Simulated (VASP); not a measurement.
Wanted: the native input for a VASP 6.6.1 run.

```yaml
Task: single point
Functional: r2SCAN
Potentials_or_basis: VASP PAW PBE potentials, release 64 (In_d, P)
Cutoff: 520 eV
k_mesh: 12 × 12 × 6
Occupations: gaussian, width 0.02 eV
Spin: no spin polarisation
Further_INCAR_settings: ALGO = Normal; EDIFF = 1e-06; NBANDS = 26
```

The structure of InP lies in POSCAR:

```
InP
1.0
    4.1493500000      0.0000000000      0.0000000000
   -2.0746700000      3.5934400000      0.0000000000
    0.0000000000      0.0000000000      6.8104200000
In P
2 2
Direct
    0.6666700000      0.3333300000      0.5001700000
    0.3333300000      0.6666700000      0.0001700000
    0.6666700000      0.3333300000      0.8748300000
    0.3333300000      0.6666700000      0.3748300000
```

Measurements of this composition are mostly on another form, of space group No. 216.

These files were run (other wordings do the same):

INCAR

```
PREC = Accurate
ENCUT = 520
EDIFF = 1E-6
ISMEAR = 0
SIGMA = 0.02
LREAL = F
LASPH = T
NELM = 80
ALGO = Normal
ISIF = 2
LWAVE = F
LCHARG = T
METAGGA = R2SCAN
LMIXTAU = T
LELF = T
LVHAR = T
NBANDS = 26
```

KPOINTS

```
regular mesh
0
Gamma
  12 12 6
```

Potentials or basis: VASP PAW PBE potentials, release 64 (In_d, P).

Launch:

```bash
$ cat potpaw_PBE.64/In_d/POTCAR potpaw_PBE.64/P/POTCAR > POTCAR
$ mpirun -np 1 vasp_std > vasp.out
```

Results of the run:

* Pressure: 0.9 GPa
* Largest force: 0.007 eV/Å
* Band gap on the k mesh: 1.19 eV, direct

Caveat: the PAW data sets were made with another functional, which shifts forces and pressure a little; spin-orbit coupling is left out, which moves the levels of the heavy elements.

Wall time 27 min on 1 thread of AMD EPYC 9R14 (Zen 4), on a shared host, peak memory 0.48 GiB.
